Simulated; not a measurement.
## ZrO2 with a Zr vacancy: gradients before and after relaxing the atoms

Start: a supercell of ZrO2 (fluorite type, Fm-3m) built from an entry of the Crystallography Open Database (COD) (the entry's cell lengths or inner coordinates differ somewhat from later room-temperature determinations), with all atoms left at the host's positions.

```cif
data_structure
_symmetry_space_group_name_H-M 'P 1'
_symmetry_Int_Tables_number 1
_cell_length_a 7.1701
_cell_length_b 7.1701
_cell_length_c 7.1701
_cell_angle_alpha 60.000
_cell_angle_beta 60.000
_cell_angle_gamma 60.000
_cell_volume 260.65
loop_
_atom_site_label
_atom_site_type_symbol
_atom_site_fract_x
_atom_site_fract_y
_atom_site_fract_z
_atom_site_occupancy
Zr1 Zr 0.00000 0.00000 0.50000 1
Zr2 Zr 0.00000 0.50000 0.00000 1
Zr3 Zr 0.00000 0.50000 0.50000 1
Zr4 Zr 0.50000 0.00000 0.00000 1
Zr5 Zr 0.50000 0.00000 0.50000 1
Zr6 Zr 0.50000 0.50000 0.00000 1
Zr7 Zr 0.50000 0.50000 0.50000 1
O8 O 0.12500 0.12500 0.12500 1
O9 O 0.12500 0.12500 0.62500 1
O10 O 0.12500 0.62500 0.12500 1
O11 O 0.12500 0.62500 0.62500 1
O12 O 0.62500 0.12500 0.12500 1
O13 O 0.62500 0.12500 0.62500 1
O14 O 0.62500 0.62500 0.12500 1
O15 O 0.62500 0.62500 0.62500 1
O16 O 0.37500 0.37500 0.37500 1
O17 O 0.37500 0.37500 0.87500 1
O18 O 0.37500 0.87500 0.37500 1
O19 O 0.37500 0.87500 0.87500 1
O20 O 0.87500 0.37500 0.37500 1
O21 O 0.87500 0.37500 0.87500 1
O22 O 0.87500 0.87500 0.37500 1
O23 O 0.87500 0.87500 0.87500 1
```

Sites (sets of like atoms) are named by element and the number of their first atom in this list.

Computed with an electronic-structure code: DFT, PBE, plane waves and PAW, scalar-relativistic, collinear spin, 420 eV cutoff, Γ-centred 3×3×3 k-points, Fermi–Dirac smearing 0.01 eV, cell charge -2. Start moments as typed (μB): 0 0 0 0 0 0 0 0.5 0.5 0.5 0 0.5 0 0 0 0 0 0 0.5 0 0.5 0.5 0.5 by atom.

The largest force at the start is 1.5 eV/Å. Relaxing the ions at fixed cell moves them by 0.149 Å at most (atom 8, O) and 0.093 Å rms. End positions:

```
CELL_PARAMETERS angstrom
0.00000 5.07000 5.07000
5.07000 0.00000 5.07000
5.07000 5.07000 0.00000
ATOMIC_POSITIONS crystal
Zr 0.00000 0.00000 0.50000
Zr 0.00000 0.50000 0.00000
Zr 0.00000 0.50000 0.50000
Zr 0.50000 0.00000 0.00000
Zr 0.50000 0.00000 0.50000
Zr 0.50000 0.50000 0.00000
Zr 0.50000 0.50000 0.50000
O 0.13348 0.13348 0.13348
O 0.13348 0.13348 0.59957
O 0.13348 0.59957 0.13348
O 0.13364 0.62212 0.62212
O 0.59957 0.13348 0.13348
O 0.62212 0.13364 0.62212
O 0.62212 0.62212 0.13364
O 0.62212 0.62212 0.62212
O 0.37788 0.37788 0.37788
O 0.37788 0.37788 0.86636
O 0.37788 0.86636 0.37788
O 0.40043 0.86652 0.86652
O 0.86636 0.37788 0.37788
O 0.86652 0.40043 0.86652
O 0.86652 0.86652 0.40043
O 0.86652 0.86652 0.86652
```

```csv
site,atom,moved (Å),first shell before,first shell after,V_zz before (10²¹ V/m²),η before
Zr1,1,0.000,8 O at 2.20 Å,8 O at 2.15–2.21 Å,2.53,0.91
O8,8,0.149,3 Zr at 2.20 Å,3 Zr at 2.15 Å,2.81,0.00
O11,11,0.051,4 Zr at 2.20 Å,4 Zr at 2.14–2.21 Å,0.25,0.00
```

Problem. What are V_zz and η after the relaxation?

Solution. 

| site | atom | V_zz after | η after | change of V_zz |
| --- | --- | --- | --- | --- |
| Zr1 | 1 | 5.59 | 0.09 | +3.06 |
| O8 | 8 | 1.93 | 0.00 | -0.88 |
| O11 | 11 | -0.69 | 0.00 | -0.94 |

The largest change of V_zz is on Zr1, from 2.53 to 5.59. In per cent, |V_zz| changes by +121 on Zr, -31 on O (all sites that start above 2). On Zr1 V_xx and V_yy change places (or their axes turn by over 50°), so the two values of η hide a larger change. V_zz changes sign on O11 (same axis). Sites without a gradient aren't listed. The electronic state changes along with the positions (absolute moment from 2.2 to 1.5 μB), so the changes aren't those of geometry alone.

The defect repeats with the cell of 23 atoms, so it feels its images: sites between two images don't show the values beside a lone defect, and zeros or small values of η there can come from the images' arrangement. This high-symmetry form of ZrO2 is unstable when cold, to shifts of the oxygen columns, towards the tetragonal form. The symmetry of the cell holds that distortion back, wholly or in part, and it would change the field gradients, the more the larger the distortion. A uniform background compensates the cell's charge. The defect cell has no gap above 0.1 eV on its mesh, so the values can hang on the smearing and the k-mesh. Without spin–orbit coupling (the program notes it for Zr) the gradients can shift by some per cent, and by up to a factor of two, as the program warns.
Before: The neighbours have not yet relaxed around the defect (largest force 1.5 eV/Å), so a real crystal will differ.
After: The relaxation keeps the symmetry of the vacancy's site, so distortions that break it, Jahn–Teller ones too, aren't explored.

Run times: of two timed runs behind this (inputs of 23 atoms), the shorter took 29 s of wall time and the longer 65 s, on one thread of Intel Xeon Platinum 8488C (Sapphire Rapids). Launch command: `dft run input.yaml --threads 1 --pin off --max-ram 3072MiB --backend cpu --events-out ev --progress --plain --runs-dir out`. The machines were shared with other jobs. The program was a development build.
